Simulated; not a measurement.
Hf3N4 (R-3m) under several functionals

Plane-wave DFT with scalar-relativistic PAW potentials. The same structure was relaxed (cell and atoms, symmetry kept) in separate runs at each level. Whether it is the stable form of this composition wasn't checked. No spin polarisation.

**Question.** How do the levels PBE, PBEsol, r2SCAN compare?

**Answer.**
| level | cutoff (eV) | k mesh | V (Å³/atom) | a (Å) | c (Å) | gap (eV) | B0 (GPa) |
| --- | --- | --- | --- | --- | --- | --- | --- |
| PBEsol | 420 | 12×12×12 | 11.785 | 3.385 | 24.947 | 0.98 | – |
| r2SCAN | 500 | 12×12×12 | 11.995 | 3.395 | 25.241 | 1.45 | – |
| PBE | 420 | 12×12×12 | 12.184 | 3.414 | 25.352 | 1.09 | 202 |

The usual order of volumes, PBEsol < PBE, holds here (11.785, 12.184 Å³/atom). As a rule PBEsol, built on the gradient expansion of slowly varying densities, lies between LDA and PBE; PBE's stronger gradient term for exchange weakens bonds. r2SCAN lies 1.5 % under PBE in volume. Each gap belongs to its own cell, so it mixes the functional's effect with that of the volume; gaps are the least found on the k mesh or on a band path.

Spin-orbit coupling is left out, which matters for the bands of heavy elements.

Cost: 7 runs of about 57 core-minutes in all, on Arm Neoverse V2, Intel Xeon Processor @ 2.50GHz (Skylake/Cascade Lake), Intel Xeon Platinum 8375C (Ice Lake) (shared hosts).